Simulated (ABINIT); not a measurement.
# TlCl (Pm-3m) in ABINIT: settings compared

The runs below take TlCl through equation of state, band structure, with PBEsol, WC, LDA-PZ.

Everything below comes from runs of ABINIT 10.8.3 (patched build). Logs are shortened: lines on timing, memory, paths and dates and some standing lists are left out, and cuts for length are marked. The log counts tension as positive stress, the text compression.

## Step 1: The structure

It takes space group Pm-3m (No. 221, cubic). The conventional cell has a = 3.834 Å, b = 3.834 Å, c = 3.834 Å, α = 90.00°, β = 90.00°, γ = 90.00°. Tl (site symmetry m-3m) has 8 Cl at 3.32 Å as nearest neighbours. Cl (site symmetry m-3m) has 8 Tl at 3.32 Å as nearest neighbours.

## Step 2: Equation of state, PBEsol

The input, run.abi:

```
# Datasets: one volume each
ndtset 7
getwfk -1
scalecart1 3*0.9795861087
scalecart2 3*0.9864848297
scalecart3 3*0.9932883884
scalecart4 3*1.0000000000
scalecart5 3*1.0066227096
scalecart6 3*1.0131594038
scalecart7 3*1.0196128224

# Pseudopotentials
pp_dirpath "./"
pseudos "Tl.GGA_PBE-JTH_sp.xml, Cl.GGA_PBE-JTH.xml"

# Structure
acell 3*1.0 Angstrom
rprim
     3.8340000000     0.0000000000     0.0000000000
     0.0000000000     3.8340000000     0.0000000000
     0.0000000000     0.0000000000     3.8340000000
ntypat 2
znucl 81 17
natom 2
typat 1 2
xred
     0.0000000000     0.0000000000     0.0000000000
     0.5000000000     0.5000000000     0.5000000000

# Plane-wave basis
ecut 680.284656 eV
pawecutdg 47.0

# k points
kptopt 1
ngkpt 7 7 7
nshiftk 1
shiftk 0.0 0.0 0.0

# Exchange and correlation
ixc -116133

# Bands and occupations
nband 9
occopt 3
tsmear 0.00183747

# SCF cycle
nstep 100
tolvrs 1.0e-9

# Output
iomode 3
prtwf 1
prtden 0
prteig 0
prtebands 0
```

Potentials or basis: JTH PAW PBE v2.0 sp.

Command:

```
abinit run.abi > log 2>&1
```

run.abo:

```text
.Version 10.8.3 of ABINIT
 DATASET    1 : space group Pm -3 m (#221); Bravais cP (primitive cubic)
================================================================================
 Values of the parameters that define the memory need for DATASET  1.
     intxc =       0    ionmov =       0      iscf =      17    lmnmax =       8
     lnmax =       4     mgfft =      32  mpssoang =       2    mqgrid =    3001
     natom =       2  nloc_mem =       2    nspden =       1   nspinor =       1
    nsppol =       1      nsym =      48    n1xccc =       1    ntypat =       2
    occopt =       3   xclevel =       2
       mpw =        2164          nfft =       32768          nkpt =          20
 PAW method is used; the additional fine FFT grid is defined by:
   mgfftf=        45    nfftf =     91125
================================================================================
================================================================================
[... 71 lines left out ...]
 DATASET    7 : space group Pm -3 m (#221); Bravais cP (primitive cubic)
================================================================================
 Values of the parameters that define the memory need for DATASET  7.
     intxc =       0    ionmov =       0      iscf =      17    lmnmax =       8
     lnmax =       4     mgfft =      36  mpssoang =       2    mqgrid =    3001
     natom =       2  nloc_mem =       2    nspden =       1   nspinor =       1
    nsppol =       1      nsym =      48    n1xccc =       1    ntypat =       2
    occopt =       3   xclevel =       2
       mpw =        2428          nfft =       46656          nkpt =          20
 PAW method is used; the additional fine FFT grid is defined by:
   mgfftf=        48    nfftf =    110592
================================================================================
================================================================================

--------------------------------------------------------------------------------
------------- Echo of variables that govern the present computation ------------
--------------------------------------------------------------------------------
 -outvars: echo values of preprocessed input variables --------
            acell      1.8897261259E+00  1.8897261259E+00  1.8897261259E+00 Bohr
              amu      2.04383300E+02  3.54527000E+01
             ecut      2.50000000E+01 Hartree
           getwfk          -1
              ixc     -116133
           jdtset        1    2    3    4    5    6    7
         kptrlatt        7    0    0      0    7    0      0    0    7
          kptrlen1     4.96811493E+01
          kptrlen2     5.00310280E+01
          kptrlen3     5.03760805E+01
          kptrlen4     5.07164698E+01
          kptrlen5     5.10523502E+01
          kptrlen6     5.13838683E+01
          kptrlen7     5.17111629E+01
            natom           2
            nband           9
           ndtset           7
            ngfft1         32      32      32
            ngfft2         36      36      36
            ngfft3         36      36      36
            ngfft4         36      36      36
            ngfft5         36      36      36
            ngfft6         36      36      36
            ngfft7         36      36      36
          ngfftdg1         45      45      45
          ngfftdg2         48      48      48
          ngfftdg3         48      48      48
          ngfftdg4         48      48      48
          ngfftdg5         48      48      48
          ngfftdg6         48      48      48
          ngfftdg7         48      48      48
             nkpt          20
            nstep         100
             nsym          48
           ntypat           2
           occopt           3
        pawecutdg      4.70000000E+01 Hartree
         pawxcdev           0
           prtden           0
        prtebands           0
           prteig           0
            rprim1     3.7557331408E+00  0.0000000000E+00  0.0000000000E+00
                       0.0000000000E+00  3.7557331408E+00  0.0000000000E+00
                       0.0000000000E+00  0.0000000000E+00  3.7557331408E+00
            rprim2     3.7821828371E+00  0.0000000000E+00  0.0000000000E+00
                       0.0000000000E+00  3.7821828371E+00  0.0000000000E+00
                       0.0000000000E+00  0.0000000000E+00  3.7821828371E+00
            rprim3     3.8082676811E+00  0.0000000000E+00  0.0000000000E+00
                       0.0000000000E+00  3.8082676811E+00  0.0000000000E+00
                       0.0000000000E+00  0.0000000000E+00  3.8082676811E+00
            rprim4     3.8340000000E+00  0.0000000000E+00  0.0000000000E+00
                       0.0000000000E+00  3.8340000000E+00  0.0000000000E+00
                       0.0000000000E+00  0.0000000000E+00  3.8340000000E+00
            rprim5     3.8593914686E+00  0.0000000000E+00  0.0000000000E+00
                       0.0000000000E+00  3.8593914686E+00  0.0000000000E+00
                       0.0000000000E+00  0.0000000000E+00  3.8593914686E+00
            rprim6     3.8844531542E+00  0.0000000000E+00  0.0000000000E+00
                       0.0000000000E+00  3.8844531542E+00  0.0000000000E+00
                       0.0000000000E+00  0.0000000000E+00  3.8844531542E+00
            rprim7     3.9091955611E+00  0.0000000000E+00  0.0000000000E+00
                       0.0000000000E+00  3.9091955611E+00  0.0000000000E+00
                       0.0000000000E+00  0.0000000000E+00  3.9091955611E+00
          spgroup         221
           tolvrs      1.00000000E-09
           tsmear      1.83747000E-03 Hartree
            typat      1  2
           useylm           1
           xangst1     0.0000000000E+00  0.0000000000E+00  0.0000000000E+00
                       1.8778665704E+00  1.8778665704E+00  1.8778665704E+00
           xangst2     0.0000000000E+00  0.0000000000E+00  0.0000000000E+00
                       1.8910914185E+00  1.8910914185E+00  1.8910914185E+00
           xangst3     0.0000000000E+00  0.0000000000E+00  0.0000000000E+00
                       1.9041338406E+00  1.9041338406E+00  1.9041338406E+00
           xangst4     0.0000000000E+00  0.0000000000E+00  0.0000000000E+00
                       1.9170000000E+00  1.9170000000E+00  1.9170000000E+00
           xangst5     0.0000000000E+00  0.0000000000E+00  0.0000000000E+00
                       1.9296957343E+00  1.9296957343E+00  1.9296957343E+00
           xangst6     0.0000000000E+00  0.0000000000E+00  0.0000000000E+00
                       1.9422265771E+00  1.9422265771E+00  1.9422265771E+00
           xangst7     0.0000000000E+00  0.0000000000E+00  0.0000000000E+00
                       1.9545977805E+00  1.9545977805E+00  1.9545977805E+00
            xcart1     0.0000000000E+00  0.0000000000E+00  0.0000000000E+00
                       3.5486535190E+00  3.5486535190E+00  3.5486535190E+00
            xcart2     0.0000000000E+00  0.0000000000E+00  0.0000000000E+00
                       3.5736448601E+00  3.5736448601E+00  3.5736448601E+00
            xcart3     0.0000000000E+00  0.0000000000E+00  0.0000000000E+00
                       3.5982914657E+00  3.5982914657E+00  3.5982914657E+00
            xcart4     0.0000000000E+00  0.0000000000E+00  0.0000000000E+00
                       3.6226049834E+00  3.6226049834E+00  3.6226049834E+00
            xcart5     0.0000000000E+00  0.0000000000E+00  0.0000000000E+00
                       3.6465964442E+00  3.6465964442E+00  3.6465964442E+00
            xcart6     0.0000000000E+00  0.0000000000E+00  0.0000000000E+00
                       3.6702763051E+00  3.6702763051E+00  3.6702763051E+00
            xcart7     0.0000000000E+00  0.0000000000E+00  0.0000000000E+00
                       3.6936544915E+00  3.6936544915E+00  3.6936544915E+00
             xred      0.0000000000E+00  0.0000000000E+00  0.0000000000E+00
                       5.0000000000E-01  5.0000000000E-01  5.0000000000E-01
            znucl       81.00000   17.00000

================================================================================

 chkinp: Checking input parameters for consistency, jdtset=   1.

 chkinp: Checking input parameters for consistency, jdtset=   2.
[... 36 lines left out ...]
 getcut: wavevector=  0.0000  0.0000  0.0000  ngfft=  45  45  45
         ecut(hartree)=     47.000   => boxcut(ratio)=   2.00884

--- Pseudopotential description ------------------------------------------------
- pspini: atom type   1  psp file is ./Tl.GGA_PBE-JTH_sp.xml
 Pseudopotential format is: paw10
 basis_size (lnmax)=  4 (lmn_size=  8), orbitals=   0   0   1   1
 Spheres core radius: rc_sph= 2.90164536
 Shapefunction is SIN type: shapef(r)=[sin(pi*r/rshp)/(pi*r/rshp)]**2
 Radius for shape functions =  2.20344523
 Compensation charge density is not taken into account in XC energy/potential

- pspini: atom type   2  psp file is ./Cl.GGA_PBE-JTH.xml
 Pseudopotential format is: paw10
 basis_size (lnmax)=  4 (lmn_size=  8), orbitals=   0   0   1   1
 Spheres core radius: rc_sph= 1.80364889
 Shapefunction is SIN type: shapef(r)=[sin(pi*r/rshp)/(pi*r/rshp)]**2
 Radius for shape functions =  1.25423680
 Compensation charge density is not taken into account in XC energy/potential

   2.37303734E+03                                ecore*ucvol(ha*bohr**3)
--------------------------------------------------------------------------------

[... 1235 lines left out ...]
-Cartesian components of stress tensor (GPa)         [Pressure= -2.6614E+00 GPa]
- sigma(1 1)=  2.66137068E+00  sigma(3 2)=  0.00000000E+00
- sigma(2 2)=  2.66137068E+00  sigma(3 1)=  0.00000000E+00
- sigma(3 3)=  2.66137068E+00  sigma(2 1)=  0.00000000E+00

== END DATASET(S) ==============================================================
================================================================================

 -outvars: echo values of variables after computation  --------
            acell      1.8897261259E+00  1.8897261259E+00  1.8897261259E+00 Bohr
           etotal1    -1.7377492786E+01
           etotal2    -1.7377494297E+01
           etotal3    -1.7377360760E+01
           etotal4    -1.7377064305E+01
           etotal5    -1.7376634235E+01
           etotal6    -1.7376095079E+01
           etotal7    -1.7375457957E+01
            fcart1    -0.0000000000E+00 -0.0000000000E+00 -0.0000000000E+00
                      -0.0000000000E+00 -0.0000000000E+00 -0.0000000000E+00
            fcart2    -0.0000000000E+00 -0.0000000000E+00 -0.0000000000E+00
                      -0.0000000000E+00 -0.0000000000E+00 -0.0000000000E+00
            fcart3    -0.0000000000E+00 -0.0000000000E+00 -0.0000000000E+00
                      -0.0000000000E+00 -0.0000000000E+00 -0.0000000000E+00
            fcart4    -0.0000000000E+00 -0.0000000000E+00 -0.0000000000E+00
                      -0.0000000000E+00 -0.0000000000E+00 -0.0000000000E+00
            fcart5    -0.0000000000E+00 -0.0000000000E+00 -0.0000000000E+00
                      -0.0000000000E+00 -0.0000000000E+00 -0.0000000000E+00
[... 38 lines left out ...]
                       0.0000000000E+00  0.0000000000E+00  0.0000000000E+00
           xangst1     0.0000000000E+00  0.0000000000E+00  0.0000000000E+00
                       1.8778665704E+00  1.8778665704E+00  1.8778665704E+00
           xangst2     0.0000000000E+00  0.0000000000E+00  0.0000000000E+00
                       1.8910914185E+00  1.8910914185E+00  1.8910914185E+00
           xangst3     0.0000000000E+00  0.0000000000E+00  0.0000000000E+00
                       1.9041338406E+00  1.9041338406E+00  1.9041338406E+00
           xangst4     0.0000000000E+00  0.0000000000E+00  0.0000000000E+00
                       1.9170000000E+00  1.9170000000E+00  1.9170000000E+00
           xangst5     0.0000000000E+00  0.0000000000E+00  0.0000000000E+00
                       1.9296957343E+00  1.9296957343E+00  1.9296957343E+00
           xangst6     0.0000000000E+00  0.0000000000E+00  0.0000000000E+00
                       1.9422265771E+00  1.9422265771E+00  1.9422265771E+00
           xangst7     0.0000000000E+00  0.0000000000E+00  0.0000000000E+00
                       1.9545977805E+00  1.9545977805E+00  1.9545977805E+00
             xred      0.0000000000E+00  0.0000000000E+00  0.0000000000E+00
                       5.0000000000E-01  5.0000000000E-01  5.0000000000E-01
 Calculation completed.
```

Run time: 98 s. Hardware: 1 thread of Intel Xeon Platinum 8488C (Sapphire Rapids), shared host; peak memory 0.14 GiB.

Results:

```
Equilibrium volume                      : 26.81 Å³/atom
Bulk modulus                            : 31 GPa
Pressure derivative of the bulk modulus : 4.4 (rough: it moves with the points fitted)
```

Energy against volume, from the lowest point:
```csv
volume (Å³/atom),energy (meV/atom)
26.488,0.02
27.052,0.00
27.615,1.82
28.179,5.85
28.743,11.70
29.306,19.04
29.870,27.71
```

Caveat: pressures at fixed basis lie under the slope of the energies; the PAW data sets were made with another functional, which shifts forces and pressure a little; this set keeps more shells in the core, which shifts pressures and gaps. The run has no spin-orbit coupling, so splittings on Tl are missing.

## Step 3: Band structure, WC, spin-orbit coupling, no magnetisation

The input, run.abi:

```
ndtset 2

pp_dirpath "./"
pseudos "Tl.GGA_PBE-JTH.xml, Cl.GGA_PBE-JTH.xml"

acell 3*1.0
rprim
     7.2452099618     0.0000000000     0.0000000000
     0.0000000000     7.2452099618     0.0000000000
     0.0000000000     0.0000000000     7.2452099618
ntypat 2
znucl 81 17
natom 2
typat 1 2
xred
     0.0000000000     0.0000000000     0.0000000000
     0.5000000000     0.5000000000     0.5000000000

ecut 680.284656 eV
pawecutdg 47.0

ixc 23

occopt 3
tsmear 0.00183747

nspinor 2
nspden 1
pawspnorb 1

nstep 100

iomode 3
prtwf 0
prteig 0
prtebands 0
enunit 1
prtden1 1

kptopt1 4
ngkpt1 7 7 7
nshiftk1 1
shiftk1 0.0 0.0 0.0
nband1 28
tolvrs1 1.0e-9

iscf2 -2
getden2 1
nband2 40
nbdbuf2 8
tolwfr2 1.0e-11
kptopt2 -5
ndivsm2 5
prteig2 1
prtvol2 -3
kptbounds2
     0.0000000000     0.0000000000     0.0000000000
     0.0000000000     0.5000000000     0.0000000000
     0.5000000000     0.5000000000     0.0000000000
     0.0000000000     0.0000000000     0.0000000000
     0.5000000000     0.5000000000     0.5000000000
     0.0000000000     0.5000000000     0.0000000000
```

Potentials or basis: JTH PAW PBE v2.0.

Command:

```
abinit run.abi > log 2>&1
```

It took 5.1 min on 1 thread of Intel Xeon Platinum 8488C (Sapphire Rapids), shared host; peak memory 0.19 GiB.

It converged, with:

```yaml
Free_energy: -1808.6954 eV
Pressure: -2.0 GPa
Band_gap_along_the_path: 1.59 eV, indirect (least direct gap 1.81 eV)
Valence_electrons_inside_the_program's_atomic_spheres: Tl 10.65; Cl 4.31
```

Levels at the corners of the path, in eV from the valence-band top:
```
point  band 18  band 19  band 20  band 21  band 22  band 23
    Γ    -1.48    -1.48    -1.48     6.33     6.33     7.67
    X    -1.04     0.00     0.00     1.81     1.81     5.91
    M    -3.01    -1.05    -1.05     4.23     4.23     5.14
    Γ    -1.48    -1.48    -1.48     6.33     6.33     7.67
    R    -2.01    -2.01    -2.01     1.59     1.59     2.76
    X    -1.04     0.00     0.00     1.81     1.81     5.91
```

Caveat: the PAW data sets were made with another functional, which shifts forces and pressure a little.

## Step 4: Band structure, LDA-PZ

The input, run.abi:

```
ndtset 2

pp_dirpath "./"
pseudos "Tl.LDA_PW-JTH.xml, Cl.LDA_PW-JTH.xml"

acell 7.2452099618 7.2452099618 7.2452099618
rprim
     1.0000000000     0.0000000000     0.0000000000
     0.0000000000     1.0000000000     0.0000000000
     0.0000000000     0.0000000000     1.0000000000
ntypat 2
znucl 81 17
natom 2
typat 1 2
xred
     0.0000000000     0.0000000000     0.0000000000
     0.5000000000     0.5000000000     0.5000000000

ecut 25.0
pawecutdg 47.0

ixc 2

occopt 3
tsmear 0.05 eV

nstep 100

iomode 3
prtwf 0
prteig 0
prtebands 0
enunit 1
prtden1 1
prtvha1 1
prtvclmb1 1
prtpot1 1

kptopt1 1
ngkpt1 7 7 7
nshiftk1 1
shiftk1 0.0 0.0 0.0
nband1 14
tolvrs1 1.0e-9

iscf2 -2
getden2 1
nband2 20
nbdbuf2 4
tolwfr2 1.0e-11
kptopt2 -5
ndivsm2 5
prteig2 1
prtvol2 -3
kptbounds2
     0.0000000000     0.0000000000     0.0000000000
     0.0000000000     0.5000000000     0.0000000000
     0.5000000000     0.5000000000     0.0000000000
     0.0000000000     0.0000000000     0.0000000000
     0.5000000000     0.5000000000     0.5000000000
     0.0000000000     0.5000000000     0.0000000000
```

Potentials or basis: JTH PAW LDA v2.0.

Command:

```
abinit run.abi > log 2>&1
```

Run time: 55 s. Hardware: 1 thread of Intel Xeon Platinum 8488C (Sapphire Rapids), shared host; peak memory 0.12 GiB.

Results (log left out):

```
Free energy                                           : -1813.4855 eV
Pressure                                              : -3.5 GPa
Band gap along the path                               : 1.86 eV, direct
Valence electrons inside the program's atomic spheres : Tl 10.65; Cl 4.30
```

Levels at the corners of the path, in eV from the valence-band top:
```
point  band 8  band 9  band 10  band 11  band 12  band 13
    Γ   -1.51   -1.51    -1.51     7.61     7.61     7.65
    X   -1.05   -1.05     0.00     1.86     6.38     6.38
    M   -3.03   -3.03    -1.01     4.75     4.75     8.19
    Γ   -1.51   -1.51    -1.51     7.61     7.61     7.65
    R   -2.00   -2.00    -2.00     2.33     2.33     2.33
    X   -1.05   -1.05     0.00     1.86     6.38     6.38
```

Caveat: spin-orbit coupling is left out, which moves the levels of the heavy elements.

## Step 5: The runs side by side

```tsv
task	level	potentials or basis	spin	pressure (GPa)
equation of state	PBEsol	JTH PAW PBE v2.0 sp	off	-
band structure	WC	JTH PAW PBE v2.0	SOC, no magnetisation	-2.0
band structure	LDA-PZ	JTH PAW LDA v2.0	off	-3.5
```

Alike in all rows: cell as given; k mesh 7 × 7 × 7; cutoff (eV) 680; smearing fermi-dirac 0.05 eV.

Caveats: the PAW data sets were made with another functional, which shifts forces and pressure a little (some runs); pressures at fixed basis lie under the slope of the energies (some runs); this set keeps more shells in the core, which shifts pressures and gaps (some runs); spin-orbit coupling is left out, which moves the levels of the heavy elements (some runs).

Absolute energies hang on the potentials; compare differences alone.
